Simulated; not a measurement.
NbRh:

```xyz
2
Lattice="2.8420 0.0000 0.0000 0.0000 2.8420 0.0000 0.0000 0.0000 3.8090" Properties=species:S:1:pos:R:3 pbc="T T T"
Rh    1.4210    1.4210    1.9045
Nb    0.0000    0.0000    0.0000
```

```yaml
Program: an electronic-structure code
Task: relaxation of cell and atoms
Functional: BLYP
Dispersion: D3(BJ)
Potentials_or_basis: built-in PAW
Cutoff: "420 eV (not typed: the program's choice for these potentials)"
k_mesh: 9 × 9 × 7
Occupations: fermi-dirac, width 0.05 eV
Spin: no spin polarisation
```

At the start: volume 15.38 Å³/atom.

Problem. Where does the relaxation end?

Solution. It ends after 5 steps and the volume is 15.29 Å³/atom (-0.6 %); space group P4/mmm (No. 123, to 0.05 Å).

Step by step:
| step | energy change (eV) | largest force (eV/Å) | volume (Å³) |
| --- | --- | --- | --- |
| 1 | 0.0000 | 0.0000 | 30.77 |
| 2 | -0.0069 | 0.0000 | 30.62 |
| 3 | -0.0071 | 0.0000 | 30.55 |
| 4 | -0.0071 | 0.0000 | 30.57 |
| 5 | -0.0070 | 0.0000 | 30.57 |

Final structure:
```
CELL_PARAMETERS angstrom
2.81625 0.00000 0.00000
0.00000 2.81625 0.00000
0.00000 0.00000 3.85449
ATOMIC_POSITIONS crystal
Rh 0.50000 0.50000 0.50000
Nb 0.00000 0.00000 0.00000
```

Caveat: the plane-wave basis is chosen anew once the cell has moved, so the energies of steps on either side of that aren't comparable; pairwise dispersion overbinds metals, which lowers pressure and volume; the PAW data sets come from PBE, with cores solved anew for the run's functional, which leaves a small shift of forces and pressure.

Run time: the BLYP+D3(BJ) cell relaxation behind this (2 atoms in its input) needed 6.4 s (wall time) on 2 threads of Arm Neoverse V2, with a peak memory of 0.33 GiB. The command was `dft run input.yaml --threads 2 --pin off --max-ram 5632MiB --backend cpu --events-out ev --progress --plain --runs-dir out`. The host was shared, so the time is rough. The program was a development build.
